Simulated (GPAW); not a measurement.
Something may be wrong with this GPAW 26.7.0 calculation of TaSe2.

File run.py:

```python
import json
import numpy as np
import spglib
from ase.calculators.mixing import SumCalculator
from ase.constraints import FixSymmetry
from ase.filters import FrechetCellFilter
from ase.io import read, write
from ase.optimize import BFGS
from ase.stress import full_3x3_to_voigt_6_stress, voigt_6_to_full_3x3_strain, voigt_6_to_full_3x3_stress
from ase.units import GPa
from dftd3.ase import DFTD3
from gpaw import GPAW, PW

atoms = read('TaSe2.cif')

calc = GPAW(mode=PW(600),
            xc='PBE',
            kpts={'size': (5, 5, 2), 'gamma': True},
            occupations={'name': 'fermi-dirac', 'width': 2.0},
            nbands=25,
            convergence={'density': 1e-06, 'eigenstates': 1e-09},
            maxiter=80,
            txt='gpaw.txt')
atoms.calc = SumCalculator([calc, DFTD3(damping='d3bj', params_tweaks=dict(method='pbe', atm=True))])
atoms.set_constraint(FixSymmetry(atoms))
BFGS(FrechetCellFilter(atoms), trajectory='relax.traj', logfile='-').run(fmax=0.005, steps=40)
atoms.set_constraint()
energy = atoms.get_potential_energy()
forces = atoms.get_forces()
stress = atoms.get_stress()
calc.write('gs.gpw')
write('result.traj', atoms)
print('Cell:', atoms.cell.cellpar().round(4))
print(atoms.get_scaled_positions().round(5))

gpts = tuple(int(n) for n in calc.get_number_of_grid_points())
cell = atoms.cell[:].T
dataset = spglib.get_symmetry((atoms.cell[:], atoms.get_scaled_positions(), atoms.numbers), symprec=1e-4)
rotations = [cell @ w @ np.linalg.inv(cell) for w in dataset['rotations']]
strains, clamped, relaxed = [], [], []
for v in [0, 2, 3]:
    for e in (-0.01, 0.01):
        voigt = np.zeros(6)
        voigt[v] = e
        F = voigt_6_to_full_3x3_strain(voigt)
        a = atoms.copy()
        a.set_cell(atoms.cell[:] @ F, scale_atoms=True)
        c = GPAW(mode=PW(600),
                 xc='PBE',
                 kpts={'size': (5, 5, 2), 'gamma': True},
                 occupations={'name': 'fermi-dirac', 'width': 2.0},
                 nbands=25,
                 convergence={'density': 1e-06, 'eigenstates': 1e-09},
                 maxiter=80,
                 gpts=gpts,
                 txt=f'strain-{v}{e:+.3f}.txt')
        a.calc = SumCalculator([c, DFTD3(damping='d3bj', params_tweaks=dict(method='pbe', atm=True))])
        s0 = s1 = a.get_stress() - stress
        BFGS(a, logfile=None).run(fmax=0.003, steps=25)
        s1 = a.get_stress() - stress
        print(v, e, 'clamped', (s0 / GPa).round(3), 'relaxed', (s1 / GPa).round(3), flush=True)
        for R in rotations:  # images under the point group
            eps = R @ (F - np.eye(3)) @ R.T
            strains.append(full_3x3_to_voigt_6_stress(eps) * [1, 1, 1, 2, 2, 2])
            for s, rows in ((s0, clamped), (s1, relaxed)):
                rows.append(full_3x3_to_voigt_6_stress(R @ voigt_6_to_full_3x3_stress(s) @ R.T))

C0, C = (np.linalg.lstsq(np.array(strains), np.array(s), rcond=None)[0].T / GPa for s in (clamped, relaxed))
print('Clamped-ion Cij (GPa):')
print(C0.round(1))
print('Relaxed-ion Cij (GPa):')
print(C.round(1))
json.dump({'clamped': C0.tolist(), 'relaxed': C.tolist()}, open('elastic.json', 'w'))
```

Contents of TaSe2.cif:

```cif
data_TaSe2
_cell_length_a 3.50984768
_cell_length_b 3.50984768
_cell_length_c 6.59959885
_cell_angle_alpha 90.00000000
_cell_angle_beta 90.00000000
_cell_angle_gamma 120.00000000
_space_group_name_H-M_alt 'P-3m1'
_space_group_name_Hall '-P 3 2"'
_space_group_IT_number 164
loop_
_space_group_symop_operation_xyz
'x,y,z'
'-x,-y,-z'
'-y,x-y,z'
'y,-x+y,-z'
'-x+y,-x,z'
'x-y,x,-z'
'y,x,-z'
'-y,-x,z'
'x-y,-y,-z'
'-x+y,y,z'
'-x,-x+y,-z'
'x,x-y,z'
loop_
_atom_site_label
_atom_site_type_symbol
_atom_site_symmetry_multiplicity
_atom_site_Wyckoff_symbol
_atom_site_fract_x
_atom_site_fract_y
_atom_site_fract_z
_atom_site_occupancy
Ta1 Ta 1 a 0.0000000000 0.0000000000 0.0000000000 1
Se1 Se 2 d 0.3333333333 0.6666666667 0.2466072700 1
```

Potentials or basis: GPAW PAW data sets (gpaw-data 1.2.1), pw.

Command:

```bash
$ OMP_NUM_THREADS=1 python run.py
```

gpaw.txt:

```text
__  _  _
 | _ |_)|_||  |
 |__||  | ||/\| - 26.7.0

Input parameters:
  mode=PW(ecut=600.0),
  convergence={'density': 1e-06, 'eigenstates': 1e-09},
  kpts=MonkhorstPack(size=(5, 5, 2), gamma=True),
  maxiter=80,
  nbands=25,
  occupations=Occupations(name='fermi-dirac', width=2.0),
  xc=XC(name='PBE')

Diagonalizing LCAO Hamiltonian
Converting LCAO to pw mode

            Se

         Se

       Ta

Atoms  # Å, Bohr magnetons
|   | symbol |         x |        y |        z |    initial magnetic moments |
|---|--------|-----------|----------|----------|-----------------------------|
| 0 |     Ta |  0.000000 | 0.000000 | 0.000000 | ( 0.0000,  0.0000,  0.0000) |
| 1 |     Se | -0.000000 | 2.026412 | 1.627509 | ( 0.0000,  0.0000,  0.0000) |
| 2 |     Se |  1.754924 | 1.013206 | 4.972090 | ( 0.0000,  0.0000,  0.0000) |

Unit cell  # Å
| periodic |         x |        y |        z |  lengths |     angles |
[... 1406 lines left out ...]
  Free energy:     -31.957528
  Extrapolated:    -16.723104
[... 31 lines left out ...]
Stress tensor  # eV/Ang^3
|         x |         y |         z |
|-----------|-----------|-----------|
| -0.007928 | -0.000000 |  0.000000 |
| -0.000000 | -0.007928 |  0.000000 |
|  0.000000 |  0.000000 | -0.010153 |

Forces  # eV/Ang
|       x |        y |        z |
|---------|----------|----------|
| 0.00000 | -0.00000 |  0.00000 |  # Ta   0
| 0.00000 |  0.00000 | -0.10305 |  # Se   1
| 0.00000 | -0.00000 |  0.10305 |  # Se   2

Interpolating wave functions to new cell
[... 228 lines left out ...]
Stress tensor  # eV/Ang^3
|         x |         y |         z |
|-----------|-----------|-----------|
| -0.006530 | -0.000000 |  0.000000 |
| -0.000000 | -0.006530 |  0.000000 |
|  0.000000 |  0.000000 | -0.008779 |

Forces  # eV/Ang
|       x |        y |        z |
|---------|----------|----------|
| 0.00000 |  0.00000 |  0.00000 |  # Ta   0
| 0.00000 |  0.00000 | -0.11705 |  # Se   1
| 0.00000 | -0.00000 |  0.11705 |  # Se   2

Interpolating wave functions to new cell
[... 167 lines left out ...]
SCF iterations
|iter     | |      energy | eigst |  dens |
|---------|-|-------------|-------|-------|
|iter:   1| |  -33.306383 | +0.78 |       |
|iter:   2| |  -25.960867 | -1.06 | -0.50 |
|iter:   3| |  -16.458678 | -0.81 | -0.60 |
|iter:   4| |  -15.947985 | -0.85 | -1.02 |
|iter:   5| |  -15.446901 | -2.36 | -1.46 |
|iter:   6| |  -15.455692 | -3.02 | -1.84 |
|iter:   7| |  -15.432518 | -4.13 | -2.46 |
```

Problem. Diagnose the run.

Solution. The calculation hadn't finished when its time ran out. The input holds a flaw that was put in on purpose: smearing width far too large (occupations = name fermi-dirac, width 2.0).

The GPAW run behind this (3 atoms in its input) was stopped at its time limit after 2.5 min of wall time on one thread of Arm Neoverse V2. The host was shared, so the time is rough.
